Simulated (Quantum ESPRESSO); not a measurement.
NiS:

```
Ni S
1.0
     3.42500    0.00000    0.00000
    -1.71250    2.96614    0.00000
     0.00000    0.00000    5.34000
Ni S
2 2
Direct
  0.00000 0.00000 0.50000
  0.00000 0.00000 0.00000
  0.66667 0.33333 0.75000
  0.33333 0.66667 0.25000
```

Base run:

```yaml
Program: Quantum ESPRESSO 7.5
Functional: LDA
Potentials_or_basis: PseudoDojo 0.4.1 SR LDA standard
Cutoff: 1333 eV
Density_cutoff: 5333 eV
k_mesh: 9 × 9 × 5
Occupations: fermi-dirac, width 0.05 eV
Spin: collinear spin, ferromagnetic start
Starting_moments: "[1.0, 1.0, 0.0, 0.0] μB"
```

Its results: band gap on the k mesh none (metal or under the smearing width); pressure -12.6 GPa; net moment 0.00 μB per cell.

Question: The run is repeated on the same cell with these changes: functional from LDA to PBEsol; potentials or basis from PseudoDojo 0.4.1 SR LDA standard to PseudoDojo 0.4.1 SR PBEsol standard. What comes out?

Answer: Band gap on the k mesh none (metal or under the smearing width); pressure -8.6 GPa; net moment 0.00 μB per cell.

Caveats: levels on the path don't meet those of the self-consistent run (some runs).

Not every run made on this cell is shown here.

Wall time of the runs with 4 atoms in the input: PBEsol band structure, 5.4 min on one thread of Intel Xeon 6975P-C (Granite Rapids); LDA band structure, 9.1 min on one thread of Arm Neoverse V2. This isn't a like-for-like benchmark. The hosts were shared with other jobs, which can slow a run.
